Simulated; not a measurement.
**CaTa2O6 — quadrupolar parameters**

The cell is a structure deposited in the COD whose atoms were relaxed with PBE, the cell held.

```yaml
crystal:
  lattice:
    - [11.06800, 0.00000, 0.00000]
    - [0.00000, 7.50500, 0.00000]
    - [0.00000, 0.00000, 5.37800]
  atoms:
    - { symbol: Ca, position: [0.04170, 0.25000, 0.54216] }
    - { symbol: Ca, position: [0.45830, 0.75000, 0.04216] }
    - { symbol: Ca, position: [0.54170, 0.25000, 0.95784] }
    - { symbol: Ca, position: [0.95830, 0.75000, 0.45784] }
    - { symbol: Ta, position: [0.14133, 0.99432, 0.03897] }
    - { symbol: Ta, position: [0.35867, 0.00568, 0.53897] }
    - { symbol: Ta, position: [0.64133, 0.50568, 0.46103] }
    - { symbol: Ta, position: [0.85867, 0.49432, 0.96103] }
    - { symbol: Ta, position: [0.85867, 0.00568, 0.96103] }
    - { symbol: Ta, position: [0.64133, 0.99432, 0.46103] }
    - { symbol: Ta, position: [0.35867, 0.49432, 0.53897] }
    - { symbol: Ta, position: [0.14133, 0.50568, 0.03897] }
    - { symbol: O, position: [0.97521, 0.04231, 0.22968] }
    - { symbol: O, position: [0.52479, 0.95769, 0.72968] }
    - { symbol: O, position: [0.47521, 0.45769, 0.27032] }
    - { symbol: O, position: [0.02479, 0.54231, 0.77032] }
    - { symbol: O, position: [0.02479, 0.95769, 0.77032] }
    - { symbol: O, position: [0.47521, 0.04231, 0.27032] }
    - { symbol: O, position: [0.52479, 0.54231, 0.72968] }
    - { symbol: O, position: [0.97521, 0.45769, 0.22968] }
    - { symbol: O, position: [0.21126, 0.06265, 0.37270] }
    - { symbol: O, position: [0.28874, 0.93735, 0.87270] }
    - { symbol: O, position: [0.71126, 0.43735, 0.12730] }
    - { symbol: O, position: [0.78874, 0.56265, 0.62730] }
    - { symbol: O, position: [0.78874, 0.93735, 0.62730] }
    - { symbol: O, position: [0.71126, 0.06265, 0.12730] }
    - { symbol: O, position: [0.28874, 0.56265, 0.87270] }
    - { symbol: O, position: [0.21126, 0.43735, 0.37270] }
    - { symbol: O, position: [0.14606, 0.25000, 0.94687] }
    - { symbol: O, position: [0.35394, 0.75000, 0.44687] }
    - { symbol: O, position: [0.64606, 0.25000, 0.55313] }
    - { symbol: O, position: [0.85394, 0.75000, 0.05313] }
    - { symbol: O, position: [0.12200, 0.75000, 0.16783] }
    - { symbol: O, position: [0.37800, 0.25000, 0.66783] }
    - { symbol: O, position: [0.62200, 0.75000, 0.33217] }
    - { symbol: O, position: [0.87800, 0.25000, 0.83217] }
```

Atoms are numbered from 1 in the order listed; like atoms form one site, named after its first atom.

Method: Kohn–Sham DFT, PBE, plane waves and PAW, scalar-relativistic, 420 eV cutoff, Γ-centred 2×3×4 k-points, Fermi–Dirac smearing 0.02 eV.

C_Q = eQV_zz/h, which is 24.18 MHz for Q = 1 b and V_zz = 10²¹ V/m²; η = (V_xx − V_yy)/V_zz. Directions are in the Cartesian axes of the cell vectors above, for the atom listed; none is given where the gradient is under 0.02 or η is above 0.95.

```csv
site,first atom,first shell,V_zz (10²¹ V/m²),η,"direction of V_zz (x, y, z)"
Ca,1,8 O at 2.39–2.52 Å,1.63,0.32,0.99 0.00 0.11
Ta,5,6 O at 1.91–2.14 Å,-9.59,0.86,0.02 0.93 -0.37
O13,13,"2 Ta at 1.96–2.14 Å, 2 Ca at 2.41–2.52 Å",-1.27,0.75,-0.19 0.92 -0.35
O21,21,"2 Ta at 1.91–2.02 Å, angle 133°; also 1 Ca at 2.52 Å",-2.05,0.77,0.12 0.98 -0.18
O29,29,"2 Ta at 1.98 Å, angle 151°; also 1 Ca at 2.46 Å",-1.86,0.47,0.98 0.00 0.21
O33,33,"2 Ta at 1.97 Å, 1 Ca at 2.39 Å",1.77,0.41,0.00 1.00 0.00
```

At O29 V_zz stands upright on the plane of its two bonds (within 7°).

Without spin–orbit coupling the gradients at and beside Ta can be off by some per cent, at some sites by more. With these PAW files V_zz is typically within 2 to 3 % of all-electron values, but misses above 10 % occur on Ta.

Cost: the run behind this (36 atoms in its input) took 96 s on 4 threads of Intel Xeon 6975P-C (Granite Rapids), with a peak memory of 2.4 GiB. The command was `dft run input.yaml --threads 4 --pin off --max-ram 8192MiB --backend cpu --events-out ev --progress --plain --runs-dir out`. The host was shared, so the time is rough. The program was a development build.
